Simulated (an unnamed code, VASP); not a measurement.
# TbO2: VASP beside the unnamed code

One calculation is typed for both programs; each brings its own data sets and cutoff. How far apart do they land? The cell is taken from a series of VASP runs on this material, whose earlier steps may have relaxed, scaled or displaced it; both programs get it as it stands.

Calculated with the unnamed code; plane waves, with VASP 6.6.1 beside it; band structure at LDA, DFT+U.

In doubt: a part-filled 4f shell, where there is one, can sit in one of many states, so energies may not be the lowest and differences between runs may mislead; derivatives with an open 4f shell can jump between states, which bears on forces and vibrations.

### Step 1. The structure

It takes space group Fm-3m (No. 225, cubic). Conventional cell: a = 5.220 Å, b = 5.220 Å, c = 5.220 Å, α = 90.00°, β = 90.00°, γ = 90.00°. Tb has 8 O at 2.26 Å nearest. Nearest to O lie 4 Tb at 2.26 Å. Farther neighbours and most contacts between anions are not listed.

### Step 2. VASP: band structure, LDA, DFT+U

With cell and atoms fixed, the geometry can't cause a difference; cores, projectors, grids and the points listed under the comparison can.

Lines of VASP's logs that name or quote its potential files are left out.

INCAR

```
SYSTEM = TbO2
PREC = Accurate
ENCUT = 460
EDIFF = 1E-06
NELM = 150
ISMEAR = 0
SIGMA = 0.03
LREAL = .FALSE.
ALGO = Normal
GGA = CA
NBANDS = 51
ISPIN = 2
MAGMOM = 6 -6 0 0 0 0
LDAU = .TRUE.
LDAUTYPE = 2
LDAUL = 3 -1
LDAUU = 6 0
LDAUJ = 0 0
LDAUPRINT = 1
LASPH = .TRUE.
LMAXMIX = 6
AMIX = 0.2
BMIX = 1E-04
AMIX_MAG = 0.8
BMIX_MAG = 1E-04
LORBIT = 11
LWAVE = .FALSE.
LCHARG = .FALSE.
KPAR = 4
```

POSCAR

```
TbO2
1.0
    0.0000000000      2.6100000000      2.6100000000
    2.6100000000      0.0000000000      2.6100000000
    5.2200000000      5.2200000000      0.0000000000
Tb O
2 4
Direct
    0.0000000000      0.0000000000      0.0000000000
    0.0000000000      0.0000000000      0.5000000000
    0.7500000000      0.7500000000      0.3750000000
    0.7500000000      0.7500000000      0.8750000000
    0.2500000000      0.2500000000      0.1250000000
    0.2500000000      0.2500000000      0.6250000000
```

KPOINTS

```
Automatic mesh
0
Gamma
8 8 8
0 0 0
```

KPOINTS_OPT

```
Line mode
8
Line-mode
Reciprocal
  0.00000000   0.00000000   0.00000000 GAMMA
  0.00000000   0.50000000   0.50000000 L

  0.00000000   0.50000000   0.50000000 L
 -0.37500000   0.31250000   0.12500000 B1

 -0.31250000   0.31250000   0.50000000 B
  0.00000000   0.00000000   0.50000000 Z

  0.00000000   0.00000000   0.50000000 Z
  0.00000000   0.00000000   0.00000000 GAMMA

  0.00000000   0.00000000   0.00000000 GAMMA
 -0.34375000   0.34375000   0.00000000 X

 -0.34375000   0.31250000   0.31250000 Q
 -0.50000000   0.00000000   0.00000000 F

 -0.50000000   0.00000000   0.00000000 F
 -0.46875000   0.00000000   0.18750000 P1

 -0.46875000   0.00000000   0.18750000 P1
  0.00000000   0.00000000   0.50000000 Z

  0.00000000   0.50000000   0.50000000 L
  0.00000000   0.46875000   0.81250000 P
```

PAW data sets: Tb and O (PBE family, release 64).

Command:

```console
$ mpirun -np 4 vasp_std
```

Numbers of over 12 decimals in the logs are rounded to 6 here.

The program printed:

```text
[banner, memory and clock lines left out]
running    4 mpi-ranks, on    1 nodes
 distrk:  each k-point on    1 cores,    4 groups
 distr:  one band on    1 cores,    1 groups

 POSCAR found type information on POSCAR TbO
 POSCAR found :  2 types and       6 ions
|                                                                             |
|               ----> ADVICE to this user running VASP <----                  |
|                                                                             |
|     You enforced a specific xc type in the INCAR file but a different       |
|     [... a line on the potential file left out ...]
|     I HOPE YOU KNOW WHAT YOU ARE DOING!                                     |
|                                                                             |

 LDA part: xc-table for (Slater(with rela. corr.)+CA(PZ))
 , standard interpolation
 POSCAR, INCAR and KPOINTS ok, starting setup
 FFT: planning ... GRIDC
 FFT: planning ... GRID_SOFT
 FFT: planning ... GRID
 WAVECAR not read
 entering main loop
       N       E                     dE             d eps       ncg     rms          rms(c)
DAV:   1     0.552710234027E+03    0.55271E+03   -0.20634E+04 21243   0.560E+03
DAV:   2     0.681546009549E+02   -0.48456E+03   -0.38575E+03 19554   0.725E+02
DAV:   3    -0.509348630406E+02   -0.11909E+03   -0.11277E+03 18679   0.225E+02
DAV:   4    -0.634046816618E+02   -0.12470E+02   -0.12327E+02 22519   0.670E+01
DAV:   5    -0.660610573394E+02   -0.26564E+01   -0.26436E+01 25976   0.257E+01    0.867E+01
DAV:   6    -0.576743762403E+02    0.83867E+01   -0.30220E+01 21720   0.180E+02    0.137E+02
DAV:   7    -0.587200935096E+02   -0.10457E+01   -0.12359E+01 18144   0.176E+01    0.156E+02
DAV:   8    -0.579735383058E+02    0.74656E+00   -0.14752E+00 25861   0.209E+01    0.216E+02
DAV:   9    -0.585704313898E+02   -0.59689E+00   -0.24516E+00 17520   0.599E+01    0.263E+02
DAV:  10    -0.580695448684E+02    0.50089E+00   -0.20568E+00 19640   0.696E+01    0.229E+02
DAV:  11    -0.636970633448E+02   -0.56275E+01   -0.89231E+00 23489   0.820E+01    0.106E+02
DAV:  12    -0.625347477518E+02    0.11623E+01   -0.43228E+00 22328   0.816E+01    0.168E+02
DAV:  13    -0.596405645378E+02    0.28942E+01   -0.51695E+00 16821   0.788E+01    0.245E+02
DAV:  14    -0.597559322684E+02   -0.11537E+00   -0.17256E+00 21800   0.308E+01    0.227E+02
[...]
DAV:  90    -0.580878240747E+02   -0.19201E-03   -0.57178E-04 20160   0.561E-01    0.447E-01
DAV:  91    -0.580878785195E+02   -0.54445E-04   -0.34262E-04 24729   0.159E-01    0.516E-01
DAV:  92    -0.580878996822E+02   -0.21163E-04   -0.93968E-05 20204   0.286E-01    0.534E-01
DAV:  93    -0.580879007771E+02   -0.10948E-05   -0.22174E-05 25960   0.675E-02    0.539E-01
DAV:  94    -0.580879035816E+02   -0.28045E-05   -0.68491E-06 12378   0.276E-02    0.581E-01
DAV:  95    -0.580879064790E+02   -0.28974E-05   -0.11079E-05 17732   0.105E-01    0.725E-01
DAV:  96    -0.580879076926E+02   -0.12137E-05   -0.78738E-06 17289   0.459E-02    0.543E-01
DAV:  97    -0.580879077124E+02   -0.19749E-07   -0.13737E-06  9889   0.198E-02
   1 F= -.58087908E+02 E0= -.58087907E+02  d E =-.151396E-05  mag=     0.0000
 Start KPOINTS_OPT (optional k-point list driver)
k-point batch [1-65\72]
       N       E                     dE             ncg
DAV:   1     0.522134791204E+03   -0.90061E+05    21602
DAV:   2    -0.284339846272E+05   -0.28956E+05    18430
DAV:   3    -0.360596802170E+05   -0.76257E+04    15828
DAV:   4    -0.370774956669E+05   -0.10178E+04    20662
DAV:   5    -0.372615882018E+05   -0.18409E+03    25032
DAV:   6    -0.372848847734E+05   -0.23297E+02    22696
DAV:   7    -0.372879230816E+05   -0.30383E+01    24664
DAV:   8    -0.372882469848E+05   -0.32390E+00    21560
DAV:   9    -0.372882923312E+05   -0.45346E-01    24440
DAV:  10    -0.372882973152E+05   -0.49840E-02    21280
DAV:  11    -0.372882979952E+05   -0.68002E-03    24584
DAV:  12    -0.372882980832E+05   -0.87972E-04    18384
DAV:  13    -0.372882980913E+05   -0.81349E-05    12125
DAV:  14    -0.372882980929E+05   -0.15707E-05     9957
DAV:  15    -0.372882980938E+05   -0.87083E-06     9202
k-point batch [66-72\72]
       N       E                     dE             ncg
DAV:   1     0.838743729923E+05   -0.13982E+05     2310
DAV:   2     0.808031787813E+05   -0.30712E+04     2036
DAV:   3     0.800152533347E+05   -0.78793E+03     1705
DAV:   4     0.799136431778E+05   -0.10161E+03     2290
DAV:   5     0.798948439581E+05   -0.18799E+02     2672
DAV:   6     0.798924945410E+05   -0.23494E+01     2392
DAV:   7     0.798921467741E+05   -0.34777E+00     2688
DAV:   8     0.798921131141E+05   -0.33660E-01     2304
DAV:   9     0.798921084689E+05   -0.46453E-02     2680
DAV:  10     0.798921079746E+05   -0.49425E-03     2240
DAV:  11     0.798921079025E+05   -0.72078E-04     2656
DAV:  12     0.798921078926E+05   -0.99396E-05     2000
DAV:  13     0.798921078916E+05   -0.98062E-06     1368
```

Parts of OUTCAR (step 2):

```text
ion  position               nearest neighbor table
   1  0.000  0.000  0.000-   4 2.26   5 2.26   3 2.26   4 2.26   4 2.26   6 2.26   5 2.26   5 2.26

  LATTYP: Found a trigonal (rhomboedric) cell.
 ALAT       =     6.3931682287
 COS(alpha) =     0.8333333333

 Subroutine GETGRP returns: Found 12 space group operations
 (whereof 12 operations were pure point group operations)

The static configuration has the point symmetry D_3d.

 Found     65 irreducible k-points:

   k-points           NKPTS =     65   k-points in BZ     NKDIM =     65   number of bands    NBANDS=     51

   dimension x,y,z NGX =    28 NGY =   28 NGZ =   54
   dimension x,y,z NGXF=    56 NGYF=   56 NGZF=  108

   ENCUT  =  460.0 eV  33.81 Ry    5.81 a.u.   6.45  6.45 12.91*2*pi/ulx,y,z

   NELECT =      62.0000    total number of electrons

 k-points in reciprocal lattice and weights: Automatic mesh
   0.00000000  0.00000000  0.00000000       0.002
   0.12500000  0.00000000  0.00000000       0.012
   0.25000000  0.00000000  0.00000000       0.012
   0.37500000  0.00000000  0.00000000       0.012
   0.50000000  0.00000000  0.00000000       0.006
   0.12500000  0.12500000  0.00000000       0.012
   0.25000000  0.12500000  0.00000000       0.023
   0.37500000  0.12500000  0.00000000       0.023
   0.50000000  0.12500000  0.00000000       0.023
[...]
0.00000000  0.00000000  0.50000000       0.002
   0.50000000  0.00000000  0.50000000       0.006

atom =   1  type =  1  l = 3

 onsite density matrix

spin component  1

  0.9999 -0.0001  0.0007 -0.0001 -0.0000  0.0000  0.0000
 -0.0001  1.0143 -0.0001 -0.0002 -0.0001  0.0000  0.0001
  0.0007 -0.0001  0.9995 -0.0000 -0.0000  0.0000  0.0000
 -0.0001 -0.0002 -0.0000  1.0005 -0.0000 -0.0000  0.0001
 -0.0000 -0.0001 -0.0000 -0.0000  0.9995 -0.0000 -0.0007
  0.0000  0.0000  0.0000 -0.0000 -0.0000  0.9990  0.0000
  0.0000  0.0001  0.0000  0.0001 -0.0007  0.0000  0.9999

spin component  2

  0.0388  0.0095  0.0142  0.0002  0.0002  0.0000 -0.0001
  0.0095  0.4145  0.0074  0.0120  0.0074 -0.0000 -0.0095
  0.0142  0.0074  0.0315  0.0001  0.0001 -0.0001 -0.0002
  0.0002  0.0120  0.0001  0.0498  0.0001  0.0000 -0.0002
  0.0002  0.0074  0.0001  0.0001  0.0315  0.0001 -0.0142
  0.0000 -0.0000 -0.0001  0.0000  0.0001  0.0205  0.0000
[...]
o =  0.9990  v =  0.0000  0.0000  0.0000  0.0000  0.0000  0.0000  0.0000 -0.3003  0.0000  0.3590 -0.0019 -0.2612  0.8132 -0.2269      0.0000  0.0000  0.0000  0.0000  0.0000  0.0000  0.0000  0.0000  0.0000  0.0000  0.0000  0.0000  0.0000  0.0000
  o =  0.9990  v =  0.0000  0.0000  0.0000  0.0000  0.0000  0.0000  0.0000  0.3999 -0.0000 -0.5363  0.0214 -0.5902  0.0706 -0.4457      0.0000  0.0000  0.0000  0.0000  0.0000  0.0000  0.0000  0.0000  0.0000  0.0000  0.0000  0.0000  0.0000  0.0000
  o =  1.0003  v =  0.0000  0.0000  0.0000  0.0000  0.0000  0.0000  0.0000  0.4563  0.0213  0.3535  0.5772  0.3535  0.0000 -0.4563      0.0000  0.0000  0.0000  0.0000  0.0000  0.0000  0.0000  0.0000  0.0000  0.0000  0.0000  0.0000  0.0000  0.0000
  o =  1.0005  v =  0.0000  0.0000  0.0000  0.0000  0.0000  0.0000  0.0000 -0.1095  0.0000 -0.1114 -0.6167  0.4669 -0.0140 -0.6142      0.0000  0.0000  0.0000  0.0000  0.0000  0.0000  0.0000  0.0000  0.0000  0.0000  0.0000  0.0000  0.0000  0.0000
  o =  1.0005  v =  0.0000  0.0000  0.0000  0.0000  0.0000  0.0000  0.0000  0.6361 -0.0000  0.4875 -0.5347 -0.1793  0.0162  0.1984      0.0000  0.0000  0.0000  0.0000  0.0000  0.0000  0.0000  0.0000  0.0000  0.0000  0.0000  0.0000  0.0000  0.0000
  o =  1.0143  v =  0.0000  0.0000  0.0000  0.0000  0.0000  0.0000  0.0000  0.0097 -0.9998  0.0075  0.0123  0.0075  0.0000 -0.0097      0.0000  0.0000  0.0000  0.0000  0.0000  0.0000  0.0000  0.0000  0.0000  0.0000  0.0000  0.0000  0.0000  0.0000

 average (electrostatic) potential at core
       1 -42.9253       2 -42.9253       3 -70.6394       4 -70.6394       5 -70.6394
       6 -70.6394

 E-fermi :   2.3734

 spin component 1
 k-point     1 :       0.0000    0.0000    0.0000
  band No.  band energies     occupation
    ...
     27       1.4113      1.00000
     28       1.4113      1.00000
     29       2.0831      1.00000
     30       2.0928      1.00000
     31       2.0928      1.00000
     32       2.5103      0.00000
     33       4.4981      0.00000
     34       4.4981      0.00000
     35       4.5103      0.00000
     36       4.6027      0.00000
    ...

 k-point     2 :       0.1250    0.0000    0.0000
  band No.  band energies     occupation
    ...
     27       1.4321      1.00000
     28       1.6596      1.00000
     29       1.8069      1.00000
     30       1.9265      1.00000
     31       1.9306      1.00000
     32       2.6024      0.00000
     33       4.4428      0.00000
     34       4.4737      0.00000
     35       4.4898      0.00000
     36       4.5948      0.00000
    ...

 k-point     3 :       0.2500    0.0000    0.0000
  band No.  band energies     occupation
    ...
     27       1.2284      1.00000
     28       1.4706      1.00000
     29       1.6114      1.00000
     30       1.6270      1.00000
     31       1.8421      1.00000
     32       2.8861      0.00000
     33       4.3403      0.00000
     34       4.3965      0.00000
     35       4.4085      0.00000
     36       4.5448      0.00000
    ...

 k-point     4 :       0.3750    0.0000    0.0000
  band No.  band energies     occupation
    ...
     27       1.4218      1.00000
     28       1.4348      1.00000
     29       1.5298      1.00000
     30       1.5834      1.00000
     31       1.7286      1.00000
     32       3.2680      0.00000
     33       4.2521      0.00000
     34       4.3114      0.00000
     35       4.3435      0.00000
     36       4.5103      0.00000
    ...

 k-point     5 :       0.5000    0.0000    0.0000
  band No.  band energies     occupation
    ...
     27       1.4121      1.00000
     28       1.4149      1.00000
     29       1.5120      1.00000
     30       1.5182      1.00000
     31       1.7727      1.00000
     32       3.4569      0.00000
     33       4.2238      0.00000
     34       4.2766      0.00000
     35       4.3349      0.00000
     36       4.5004      0.00000
    ...

 k-point     6 :       0.1250    0.1250    0.0000
  band No.  band energies     occupation
    ...
     27       1.0728      1.00000
     28       1.1734      1.00000
     29       1.9175      1.00000
     30       2.1520      1.00000
     31       2.1572      1.00000
     32       2.5789      0.00000
     33       4.4272      0.00000
     34       4.4758      0.00000
     35       4.4851      0.00000
     36       4.5930      0.00000
    ...

  Total       -0.8005794     -0.8005794     -0.8005794      0.0683248     -0.0683248     -0.0683248
  in kB      -18.0357199    -18.0357199    -18.0357199      1.5392434     -1.5392434     -1.5392434
  external PRESSURE =     -18.0357199 kB  Pullay stress =       0.0000000 kB

  energy-cutoff  :      460.00
  volume of cell :       71.12
      direct lattice vectors                 reciprocal lattice vectors
     0.000000000  2.610000000  2.610000000    -0.191570881  0.191570881  0.191570881
     2.610000000  0.000000000  2.610000000     0.191570881 -0.191570881  0.191570881
     5.220000000  5.220000000  0.000000000     0.095785441  0.095785441 -0.095785441

 POSITION                                       TOTAL-FORCE (eV/Angst)
 -----------------------------------------------------------------------------------
      0.00000      0.00000      0.00000        -0.000000     -0.000000      0.000000
      2.61000      2.61000      0.00000        -0.000000     -0.000000      0.000000
      3.91500      3.91500      3.91500        -0.022888     -0.022888      0.022888
      6.52500      6.52500      3.91500        -0.022888     -0.022888      0.022888
      1.30500      1.30500      1.30500         0.022888      0.022888     -0.022888
      3.91500      3.91500      1.30500         0.022888      0.022888     -0.022888
 -----------------------------------------------------------------------------------
    total drift:                                0.000000      0.000000      0.000000

  FREE ENERGIE OF THE ION-ELECTRON SYSTEM (eV)
  ---------------------------------------------------
  free  energy   TOTEN  =       -58.0879077124 eV

  energy  without entropy=      -58.0879061984  energy(sigma->0) =      -58.08790696

 total charge
# of ion       s       p       d       f       tot
--------------------------------------------------
    1        2.049   5.700   0.683   7.626  16.058
    2        2.049   5.700   0.683   7.626  16.058
    3        1.566   3.458   0.000   0.000   5.023
    4        1.566   3.458   0.000   0.000   5.023
    5        1.566   3.458   0.000   0.000   5.023
    6        1.566   3.458   0.000   0.000   5.023
--------------------------------------------------
tot         10.360  25.231   1.365  15.253  52.210

 magnetization (x)
# of ion       s       p       d       f       tot
--------------------------------------------------
    1       -0.002  -0.048   0.030   6.384   6.364
    2        0.002   0.048  -0.030  -6.384  -6.364
    3       -0.002  -0.088   0.000   0.000  -0.090
    4        0.002   0.088   0.000   0.000   0.090
    5        0.002   0.088   0.000   0.000   0.090
    6       -0.002  -0.088   0.000   0.000  -0.090
--------------------------------------------------
tot          0.000   0.000  -0.000  -0.000  -0.000

[... 1 further part left out ...]
```

The magnetic state follows from one typed start and may not be the lowest. DFT+U on an f shell has many metastable occupations, and no search among them was made. The PAW data sets were made with PBE, a small mismatch for LDA.

(Continued in part 2 of 2.)

[Lines on the potential files, build, host, timing and source positions are cut from VASP's logs without a mark.]

[Logs are printed without paths, hosts, clocks, repeated set-up lines and the standing remarks that a program may print on its own settings, such as how far it seeks lower states.]

[Hosts, paths, dates, database ids (printed as entryN), source tags and the programs' standing remarks are cut or masked in the printed files.]
